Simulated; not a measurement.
**Ge2Mo: the effect of functional**

Crystal: Ge2Mo.

```
Mo Ge
1.0
    -1.64895    1.64895    4.06572
     1.64895   -1.64895    4.06572
     1.64895    1.64895   -4.06572
Mo Ge
1 2
Direct
  0.00000 0.00000 0.00000
  0.33833 0.33833 0.00000
  0.66167 0.66167 0.00000
```

The cell comes from a database or a generator and needn't be the stable form of this composition.

The cell isn't the ideal one: volume scaled by 0.98.

Alike in all runs:

* Program: an electronic-structure code
* Task: single point
* Potentials or basis: all-electron LAPW, scalar-relativistic
* Cutoff: 243 eV (chosen from the basis error)
* Basis error allowed: 0.002 eV/atom
* k mesh: 11 × 11 × 11
* Occupations: fermi-dirac, width 0.05 eV
* Spin: no spin polarisation

| functional | pressure (GPa) | largest force (eV/Å) |
| --- | --- | --- |
| LDA | -2.3 | 0.05 |
| PBEsol | 1.4 | 0.12 |
| r2SCAN | ? | ? |

What does the run with functional r2SCAN give?

Pressure 3.7 GPa; largest force 0.06 eV/Å.

Cost: 3 timed runs behind this (inputs of 3 atoms) took 30 to 34 s of wall time each, on 2 threads of Arm Neoverse V1 or Arm Neoverse V2. The hosts were shared, and the program was a development build.
